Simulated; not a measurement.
Below is a relaxed structure of BAs. It was relaxed at this level from a Materials Project cell.

Theory: DFT PBE, scalar-relativistic, plane waves, PAW. Cutoff 420 eV, Γ-centred mesh, Gaussian smearing, no spin polarisation.

```
CELL_PARAMETERS angstrom
3.38409 0.00000 0.00000
-1.69204 2.93071 0.00000
0.00000 0.00000 5.60038
ATOMIC_POSITIONS crystal
B 0.33333 0.66667 0.37466
B 0.66667 0.33333 0.87466
As 0.33333 0.66667 0.00034
As 0.66667 0.33333 0.50034
```

Energies over the elements count from the elements' standard structures at the same level, with no fitted energy shifts.

Problem. What space group does it have?

Solution. P6_3mc (No. 186), the wurtzite type. Conventional cell: a = 3.384 Å, c = 5.600 Å. B has 4 As at 2.08–2.10 Å; around As lie 4 B at 2.08–2.10 Å.

Problem. How far does it lie from the elements in energy?

Solution. −0.018 eV/atom. The formation energy is too near zero to say whether this cell lies below the elements.

Problem. Is it a metal?

Solution. No, the gap on the 12×12×6 mesh is 1.15 eV.

The last run used a 12×12×6 mesh (in the run's order of axes) for its 4-atom cell and Gaussian smearing of 0.02 eV. Kohn–Sham gaps at this level usually fall short of measured ones. The reference form of As is held partly by dispersion forces, which this level lacks. A structure relaxed within its symmetry needn't be a true minimum.

Wall time of the runs with 4 atoms in the input, where recorded: PBE single point, 9.9 s; PBE cell relaxation, 3.1 min. They ran on one thread of Intel Xeon at 2.5 GHz (Skylake/Cascade Lake). The times give a sense of scale, and aren't a controlled comparison. The hosts were shared with other jobs. The program was a development build.
